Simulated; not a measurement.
## AlHO₂: Al-27 NMR of the central transition

Cell: an entry of the Crystallography Open Database (COD), its atoms then relaxed with PBE in this cell.

Space group Pnma (No. 62); a = 9.3200, b = 2.8120, c = 4.3150 Å.

| site | Wyckoff | site symmetry | x | y | z |
| --- | --- | --- | --- | --- | --- |
| Al | 4c | .m. | 0.8587 | 0.2500 | 0.0486 |
| H | 4c | .m. | 0.0950 | 0.2500 | 0.4230 |
| O9 | 4c | .m. | 0.1959 | 0.2500 | 0.6988 |
| O13 | 4c | .m. | 0.0549 | 0.2500 | 0.2017 |

One atom of each set is listed.

Computed with an electronic-structure code: DFT, PBE, plane waves and PAW, scalar-relativistic, 420 eV cutoff, Γ-centred 3×7×5 k-points, Fermi–Dirac smearing 0.02 eV.

Al-27 has I = 5/2 and Q = 146.6 mb (Pyykkö 2018); at 16.4 T its Larmor frequency is ν₀ = 182.1 MHz. Only the quadrupole interaction is simulated: positions count from each site's isotropic chemical shift, and J coupling is left out, as are shift anisotropy and dipolar coupling, which fast spinning averages.

Simulated pattern of one Al site (fast magic-angle spinning, Gaussian broadening 0.02 kHz):

| offset (kHz) | height |
| --- | --- |
| -0.4412 | 0 |
| -0.4212 | 4 |
| -0.4011 | 9 |
| -0.3811 | 12 |
| -0.3611 | 21 |
| -0.3411 | 24 |
| -0.3210 | 26 |
| -0.3010 | 28 |
| -0.2810 | 31 |
| -0.2609 | 35 |
| -0.2409 | 53 |
| -0.2209 | 100 |
| -0.2009 | 89 |
| -0.1808 | 89 |
| -0.1608 | 88 |
| -0.1408 | 66 |
| -0.1208 | 55 |
| -0.1007 | 48 |
| -0.0807 | 43 |
| -0.0607 | 40 |
| -0.0407 | 37 |
| -0.0206 | 33 |
| -0.0006 | 13 |
| 0.0194 | 0 |

Q: Which |C_Q| and η does the pattern imply?

A: The pattern spans 0.418 kHz before broadening and its centre of gravity is at -0.183 kHz, which fixes P_Q; the places of the horns and steps fix η. That gives P_Q = 2.35 MHz, |C_Q| = 2.16 MHz and η = 0.74. The sign of C_Q can't be read from the pattern.

At this cell the PBE pressure is 12 GPa, so with PBE the cell would grow if it were relaxed. The entry's cell may itself be off. The entry's hydrogen positions were far off; the other atoms hardly move on relaxation.

The run behind this (16 atoms in its input) took 29 s of wall time on one thread of Intel Xeon 6975P-C (Granite Rapids), with a peak memory of 0.49 GiB. Command: `dft run input.yaml --threads 1 --pin off --max-ram 2560MiB --backend cpu --events-out ev --progress --plain --runs-dir out`. The host was shared with other jobs. The program was a development build.
